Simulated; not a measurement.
**Structures of KSbO₃: which is lowest?**

Plane-wave DFT with scalar-relativistic PAW potentials, cutoff 420 eV, Γ-centred meshes chosen by cell and gap, Gaussian smearing with energies taken to zero width. Every cell was relaxed (cell and atoms) in a run of its own, within the symmetry of its start. Functional: PBE.

Relaxed structures (starts from databases or built by putting these elements on another compound's sites):
A. R-3, 10 atoms in the computed cell, a = 5.480 Å, c = 18.586 Å; sites (symmetry × multiplicity) K 3. × 6, Sb 3. × 6, O 1 × 18; start: database
B. R-3c, 10 atoms in the computed cell, a = 6.447 Å, c = 18.001 Å; sites (symmetry × multiplicity) K -3. × 6, Sb 32 × 6, O .2 × 18; start: built

**Question.** Rank them by energy. Could pressure change the order?

**Answer.**
| structure | group | E − E(lowest) (meV/atom) | V (Å³/atom) | gap on mesh (eV) |
| --- | --- | --- | --- | --- |
| A | R-3 | 0.0 | 16.11 | 2.68 |
| B | R-3c | 500 | 21.60 | 1.93 |

A is lowest, 500 meV/atom under B. The lowest is also the densest of these, so pressure wouldn't bring one of the others in at first order. Other structures may lie lower than all of these, and vibrations aren't counted.

Spin-orbit coupling is left out, which matters for the bands of heavy elements.

Timing: of two timed runs behind this (PBE cell relaxation; inputs of 10 atoms), the shorter needed 71 s of wall time and the longer 90 s, on one thread of AMD EPYC (Zen 3) or Intel Xeon at 2.7 GHz. Launch command: `dft run input.yaml --threads 1 --pin off --max-ram 2560MiB --backend cpu --events-out ev --progress --plain --runs-dir out`. The hosts were shared, and the program was a development build.
